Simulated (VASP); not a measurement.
## NiO2: single point with LDA+U

Crystal: NiO2.

```
Ni O
1.0
     2.43770   -1.40705    0.00000
     2.43770    1.40705    0.00000
    -1.60732    0.00000    4.52531
Ni O
1 2
Direct
  0.00000 0.00000 0.00000
  0.73800 0.73800 0.23100
  0.26200 0.26200 0.76900
```

| Property | Result |
| --- | --- |
| Program | VASP 6.6.1 |
| Task | single point |
| Functional | LDA |
| Potentials or basis | VASP PAW LDA potentials, release 64 (Ni, O) |
| Cutoff | 520 eV |
| k mesh | 8 × 8 × 4 |
| Occupations | gaussian, width 0.05 eV |
| Spin | collinear spin, zero start |
| Starting moments | [0.0, -0.0, -0.0] μB |
| Hubbard terms | Ni d U = 2.0 eV |

| Property | Result |
| --- | --- |
| Pressure | -25.4 GPa |
| Largest force | 2.459 eV/Å |
| Band gap on the k mesh | 0.88 eV, indirect (least direct gap 0.97 eV) |
| Net moment | 0.00 μB per cell |
| Valence electrons inside the program's atomic spheres | Ni 9.36; O 4.82 |

Forces on the atoms (eV/Å):
```
Ni   0.000  0.000  0.000
O    0.204  0.000 -2.451
O   -0.204  0.000  2.451
```

Stress tensor (GPa, compression positive):
```
-24.70   0.00   2.18
  0.00 -23.71   0.00
  2.18   0.00 -27.76
```

Levels at points of the mesh, in eV from the valence-band top:
Spin up:
```
           k point  band 7  band 8  band 9  band 10  band 11  band 12  band 13  band 14  band 15  band 16
(0.00, 0.00, 0.00)   -2.19   -0.80   -0.49    -0.43    -0.10     2.04     2.16     7.55    11.11    15.46
(0.50, 0.00, 0.00)   -1.83   -1.80   -1.78    -1.71    -1.05     1.49     1.92    12.40    12.99    15.01
(0.50, 0.50, 0.00)   -1.95   -1.83   -1.80    -1.31    -1.18     1.89     2.18    11.44    12.06    15.07
(0.00, 0.00, 0.50)   -2.18   -1.89   -0.61    -0.51    -0.36     2.09     2.23     9.30    10.34    15.68
(0.50, 0.00, 0.50)   -1.93   -1.86   -1.83    -1.35    -1.21     1.92     2.08    11.50    12.05    15.16
(0.50, 0.50, 0.50)   -1.83   -1.75   -1.74    -1.58    -1.02     1.42     2.01    12.44    12.93    14.71
```
Spin down:
| k point | band 9 | band 10 | band 11 | band 12 | band 13 | band 14 |
| --- | --- | --- | --- | --- | --- | --- |
| (0.00, 0.00, 0.00) | -0.49 | -0.43 | -0.10 | 2.04 | 2.16 | 7.55 |
| (0.50, 0.00, 0.00) | -1.78 | -1.71 | -1.05 | 1.49 | 1.92 | 12.40 |
| (0.50, 0.50, 0.00) | -1.80 | -1.31 | -1.18 | 1.89 | 2.18 | 11.44 |
| (0.00, 0.00, 0.50) | -0.61 | -0.51 | -0.36 | 2.09 | 2.23 | 9.30 |
| (0.50, 0.00, 0.50) | -1.83 | -1.35 | -1.21 | 1.92 | 2.08 | 11.50 |
| (0.50, 0.50, 0.50) | -1.74 | -1.58 | -1.02 | 1.42 | 2.01 | 12.44 |

Eigenvalues of the final occupation matrices:
| site | spin | trace | eigenvalues |
| --- | --- | --- | --- |
| site 1 d | 1 | 4.12 | 0.60 0.60 0.97 0.97 0.97 |
| site 1 d | 2 | 4.12 | 0.60 0.60 0.97 0.97 0.97 |

It took 87 s on 1 thread of Intel(R) Xeon(R) Platinum 8488C (Sapphire Rapids) (shared host), peak memory 0.2 GiB.

Caveat: forces of over 1 eV/Å show positions far from the minimum, so gaps and moduli don't describe the material at rest. A k mesh can miss the band edges.
